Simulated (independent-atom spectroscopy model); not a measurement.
**Cu₂SnHgSe₄: calculated X-ray and electron spectroscopy data**

Density 6.526 g/cm³ (from a cell in the Crystallography Open Database); formula mass 762 g/mol; mass fractions Cu 16.7 %, Sn 15.6 %, Hg 26.3 %, Se 41.4 %.

**Electron backscattering and penetration.** Monte Carlo simulation with 6000 electron tracks, free-atom Dirac elastic cross sections and the Joy-Luo stopping power; no straggling, secondaries or channelling.

Beam tilt 0° from the normal.

```tsv
beam (keV)	backscatter coefficient	mean exit energy / beam energy	depth holding 99 % of tracks (nm)	median deposition depth (nm)	radius holding 90 % of exits (nm)
2	0.36	0.70	48	14	22
3	0.37	0.71	82	24	40
5	0.35	0.72	170	51	83
```

**Microprobe k-ratios.** k-ratios are calculated against notional pure-element standards by Monte Carlo with 8000 tracks; absorption is included, secondary fluorescence is not, and H to Be give no line.

Beam 20 keV at normal incidence, take-off angle 40°.

```
 line  mass share (%)  k-ratio  k / mass fraction  escaping fraction  mean depth (nm)
Cu Kα            16.7    0.180               1.08               0.96              340
Sn Lα            15.6    0.128               0.82               0.71              410
Hg Mα            26.3    0.182               0.69               0.51              440
Se Lα            41.4    0.256               0.62               0.38              460
```

Of two timed runs behind this (inputs of 8 atoms), the shorter took 0.28 s of wall time and the longer 0.68 s, on one thread of Intel Xeon at 2.6 GHz. The hosts were shared with other jobs, which can slow a run.
